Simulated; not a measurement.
SnPt$_{3}$, one cell by several methods

```xyz
4
Lattice="4.0000 0.0000 0.0000 0.0000 4.0000 0.0000 0.0000 0.0000 4.0000" Properties=species:S:1:pos:R:3 pbc="T T T"
Sn    0.0000    0.0000    0.0000
Pt    0.0000    2.0000    2.0000
Pt    2.0000    0.0000    2.0000
Pt    2.0000    2.0000    0.0000
```

Atoms are numbered in the order listed.

The cell comes from COD entry 1523555, which wasn't checked; take it as a given geometry.

Spin–orbit coupling is left out, though it moves levels of the heavy atoms by tenths of an eV or more.

Methods: DFT, PBE, PAW with the program's default frozen-core files, scalar-relativistic; DFT, PBE, all-electron PAW with datasets made for the crystal, scalar-relativistic; DFT, PBE, all-electron LAPW, scalar-relativistic.

For PAW: a Γ-centred 8×8×8 k mesh, Fermi–Dirac smearing of 0.05 eV, cutoff 420 eV, no spin polarisation. The crystal-made all-electron datasets (AE datasets) take a cutoff of 260 eV at this cell. LAPW targets a basis error of 1 meV/atom. The runs share mesh, smearing and spin set-up. Plane-wave (PAW) pressures include the program's estimate of the Pulay term.

Stress and pressure are positive in compression.

No spin–orbit coupling: at heavy atoms the gradients can be off by tens of per cent for that reason.

In a metal, gradients converge slowly with the k mesh: the values move by tens of per cent from one mesh to another, at times in sign, so only the comparison on one mesh counts.

Levels count from the Fermi level.

```tsv
quantity	PAW	AE datasets	LAPW
pressure (GPa)	10.10	10.05	10.05
highest filled level at R (eV)	-0.319	-0.318	-0.318
lowest empty level at R (eV)	0.952	0.953	0.953
highest filled level at X (eV)	-1.144	-1.145	-1.145
lowest empty level at X (eV)	0.144	0.144	0.144
highest filled level at M (eV)	-1.565	-1.564	-1.564
lowest empty level at M (eV)	0.923	0.923	0.923
field gradient Vzz at Pt2 (10²¹ V/m²)	-16.10	-16.46	–
```

PAW's pressure differs from the LAPW value by +0.05 GPa.

Cost: 3 timed runs behind this (inputs of 4 atoms) needed 24 s to 1.8 min of wall time each, on one thread (processor not recorded). The program was a development build.
